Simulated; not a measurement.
The system is BAs.

```
As B
1.0
     0.00000    2.38850    2.38850
     2.38850    0.00000    2.38850
     2.38850    2.38850    0.00000
As B
1 1
Direct
  0.76874 0.74069 0.74164
  0.00464 0.99600 0.00169
```

The cell isn't the ideal one: atoms moved at random, drawn with an rms of 0.05 Å.

| Property | Result |
| --- | --- |
| Program | unnamed code |
| Task | relaxation of the atoms |
| Functional | BLYP |
| Potentials or basis | built-in PAW earlier set |
| Cutoff | 710 eV (not typed: the program's choice for these potentials) |
| k mesh | 7 × 7 × 7 |
| Occupations | methfessel-paxton, width 0.05 eV |
| Spin | collinear spin, ferromagnetic start |
| Starting moments | [0.5, 0.0] μB |

At the start: volume 13.63 Å³/atom.

Q: Where does the relaxation end?

A: Over 4 steps the energy falls by 7.7 meV/atom; space group F-43m (No. 216, to 0.05 Å); moment 0.00 μB per cell.

Step by step:
```
step  energy change (eV)  largest force (eV/Å)
   1              0.0000                0.7005
   2             -0.0139                0.2208
   3             -0.0153                0.0012
   4             -0.0153                0.0012
```

Final structure:
```xyz
2
Lattice="0.0000 2.3885 2.3885 2.3885 0.0000 2.3885 2.3885 2.3885 0.0000" Properties=species:S:1:pos:R:3 pbc="T T T"
As    3.5589    3.6027    3.5948
B    -0.0238    0.0199    0.0120
```

Caveat: the PAW data sets come from PBE, with cores solved anew for the run's functional, which leaves a small shift of forces and pressure; the starting moments weren't kept; the thresholds are loose for stress.

Timing: the BLYP relaxation behind this (2 atoms in its input) needed 64 s on one thread of Arm Neoverse V2, with a peak memory of 0.56 GiB. Command: `dft run input.yaml --threads 1 --pin off --max-ram 2560MiB --backend cpu --events-out ev --progress --plain --runs-dir out`. The host was shared, so the time is rough. The program was a development build.
